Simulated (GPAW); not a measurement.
MoSe2:

```xyz
6
Lattice="3.2880 0.0000 0.0000 -1.6440 2.8475 0.0000 0.0000 0.0000 12.9000" Properties=species:S:1:pos:R:3 pbc="T T T"
Mo    1.6440    0.9492    9.6750
Mo    0.0000    1.8983    3.2250
Se    1.6440    0.9492    4.8375
Se    0.0000    1.8983   11.2875
Se    0.0000    1.8983    8.0625
Se    1.6440    0.9492    1.6125
```

```yaml
Program: GPAW 26.7.0
Task: relaxation of cell and atoms
Functional: RPBE
Dispersion: D3(BJ)
Potentials_or_basis: the program's PAW data sets (release 1.2.1) made for this functional
Cutoff: 600 eV
Basis: pw
k_mesh: 6 × 6 × 2
Occupations: fermi-dirac, width 0.05 eV
Spin: no spin polarisation
```

At the start: pressure -10.6 GPa; volume 20.13 Å³/atom.

Problem. How do energy, volume and symmetry change on relaxing?

Solution. Over 34 steps the energy falls by 249.8 meV/atom and the volume is 15.75 Å³/atom (-21.7 %); space group P6_3/mmc (No. 194, to 0.05 Å).

Step by step:
| step | energy change (eV) | largest force (eV/Å) | pressure (GPa) | volume (Å³) |
| --- | --- | --- | --- | --- |
| 1 | 0.0000 | 0.5313 | -10.58 | 120.78 |
| 2 | -0.0802 | 0.5179 | -10.38 | 119.98 |
| 3 | -0.2306 | 0.4942 | -9.96 | 118.41 |
| 4 | -0.4322 | 0.4644 | -9.27 | 116.15 |
| 5 | -0.6586 | 0.4321 | -8.25 | 113.29 |
| 6 | -0.8793 | 0.3983 | -6.83 | 109.96 |
| 7 | -1.0637 | 0.3565 | -5.01 | 106.30 |
| 8 | -1.1878 | 0.2936 | -2.82 | 102.49 |
| 9 | -1.2459 | 0.1844 | -0.18 | 98.41 |
| 10 | -1.2394 | 0.0627 | 2.67 | 94.50 |
| 11 | -1.2461 | 0.0590 | 2.57 | 94.54 |
| 12 | -1.2591 | 0.0524 | 2.36 | 94.63 |
| 13 | -1.2777 | 0.0441 | 2.06 | 94.76 |
| 14 | -1.3008 | 0.0361 | 1.70 | 94.93 |
| 15 | -1.3271 | 0.0307 | 1.29 | 95.11 |
| 16 | -1.3551 | 0.0301 | 0.85 | 95.32 |
| 17 | -1.3832 | 0.0360 | 0.43 | 95.53 |
| 18 | -1.4126 | 0.0501 | -0.02 | 95.76 |
| 19 | -1.4411 | 0.0725 | -0.46 | 95.98 |
| 20 | -1.4654 | 0.0984 | -0.86 | 96.17 |
| 21 | -1.4822 | 0.1168 | -1.22 | 96.28 |
| 22 | -1.4893 | 0.1094 | -1.48 | 96.22 |
| 23 | -1.4862 | 0.0707 | -1.57 | 95.93 |
| 24 | -1.4866 | 0.0696 | -1.55 | 95.91 |
| 25 | -1.4874 | 0.0670 | -1.51 | 95.86 |
| 26 | -1.4884 | 0.0632 | -1.44 | 95.80 |
| 27 | -1.4897 | 0.0583 | -1.36 | 95.72 |
| 28 | -1.4912 | 0.0524 | -1.25 | 95.62 |
| 29 | -1.4928 | 0.0457 | -1.12 | 95.50 |
| 30 | -1.4943 | 0.0383 | -0.97 | 95.36 |
| 31 | -1.4959 | 0.0296 | -0.79 | 95.20 |
| 32 | -1.4974 | 0.0197 | -0.57 | 95.00 |
| 33 | -1.4985 | 0.0088 | -0.30 | 94.78 |
| 34 | -1.4990 | 0.0029 | 0.01 | 94.52 |

Final structure:
```
Mo Se
1.0
     3.05300    0.00000    0.00000
    -1.52650    2.64398    0.00000
     0.00000    0.00000   11.70983
Mo Se
2 4
Direct
  0.66667 0.33333 0.75000
  0.33333 0.66667 0.25000
  0.66667 0.33333 0.39630
  0.33333 0.66667 0.89630
  0.33333 0.66667 0.60370
  0.66667 0.33333 0.10370
```

Caveat: the k mesh is coarse; the real-space grid changes only in steps as the cell moves; the volume moved by over 15 % at a fixed basis, so the end points are rough; the volume moved by -22 % from the deposited cell, more than functionals usually miss.

Timing: the RPBE+D3(BJ) cell relaxation behind this (6 atoms in its input) took 15 min of wall time on one thread of Intel Xeon Platinum 8488C (Sapphire Rapids). The host was shared with other jobs.
